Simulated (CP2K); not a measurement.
Crystal: BaO.

```
Ba O
1.0
     3.88909    0.00000    0.00000
     1.94454    3.36805    0.00000
     1.94454    1.12268    3.17543
Ba O
1 1
Cartesian
  0.0000 0.0000 0.0000
  3.8891 2.2454 1.5877
```

Base run:

- Program: CP2K 2026.2
- Functional: PBE
- Potentials or basis: GTH_POTENTIALS Ba GTH-PBE-q10, O GTH-PBE-q6; DZVP-MOLOPT-SR-GTH basis
- Density cutoff: 8163 eV
- k mesh: 8 × 8 × 8
- Occupations: fermi-dirac, width 0.05 eV
- Spin: no spin polarisation

Its results: band gap on the k mesh 2.09 eV, direct; pressure 5.6 GPa.

**Question.** The run is repeated on the same cell with these changes: functional from PBE to LDA. What comes out?

**Answer.** Band gap on the k mesh 1.95 eV, direct; pressure 0.7 GPa.

LDA binds more tightly than PBE, so the same cell stands under less pressure.

Caveats: spin-orbit coupling is left out, which moves the levels of the heavy elements; the basis of atomic orbitals isn't converged, which shifts pressures, moduli and gaps; the potentials were made for another functional, which shifts forces and pressure (some runs).

Wall times with 2 atoms in the input: LDA band structure, 32 s; PBE band structure, 37 s. They ran on one thread of Arm Neoverse V2. Launch command: `OMP_NUM_THREADS=1 cp2k.psmp -i bao_bands.inp -o bao_bands.out`. Each time covers all that its run computed. The hosts were shared with other jobs.
